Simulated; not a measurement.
## LiB: what symmetry allows forces and stress to be

```
Li B
1.0
     4.22751   -0.07133    0.00000
    -2.17553    3.42566    0.00000
     0.00000    0.00000    3.15156
Li B
2 2
Cartesian
  -0.0620 2.2712 0.7879
  2.1380 1.0666 2.3637
  -0.0127 -0.0009 0.7879
  -0.0113 0.0174 2.3637
```

All numbers below come from DFT PBE, scalar-relativistic, plane waves, PAW.

Cutoff 420 eV; k points 10×12×12 on the computed 4-atom cell (Γ-centred); Gaussian smearing, width 0.10 eV; no spin polarisation.

This distorted cell has space group Pm, with 2 operations.

Question: Without a calculation: in which directions can each atom feel a force?

Answer: A force must be left unchanged by every operation that keeps its atom in place, so it lies in the space that those operations leave fixed. Atoms that the group maps onto each other feel forces of one size.
```tsv
atom	site symmetry	operations at the site	equivalent to atom	allowed force (Cartesian)
Li1	m	2	1	in the plane normal to (0.00, 0.00, 1.00)
Li2	m	2	2	in the plane normal to (0.00, 0.00, 1.00)
B3	m	2	3	in the plane normal to (0.00, 0.00, 1.00)
B4	m	2	4	in the plane normal to (0.00, 0.00, 1.00)
```

That leaves 8 independent force components of 12, tied by 2 conditions that the forces sum to zero, so 6 remain. A relaxation in this cell that keeps the symmetry moves the atoms in these directions alone.

Question: And the stress tensor?

Answer: It must be invariant under the point group, which leaves 4 independent components: yz, xz vanish.

Question: Do the computed values obey this?

Answer: Yes. Forces (eV/Å):
```
Li1  0.080 -0.076  0.000
Li2 -0.167  0.158  0.000
B3   0.089 -0.183  0.000
B4  -0.003  0.101  0.000
```

Stress (GPa, compression positive, xx yy zz yz xz xy): -4.77 1.94 -5.88 0.00 0.00 1.64. The program imposes the same operations on density, forces and stress, so this confirms the analysis and is no independent test of the calculation.

The PBE single point behind this (4 atoms in its input) needed 19 s on one thread (processor not recorded). The program was a development build.
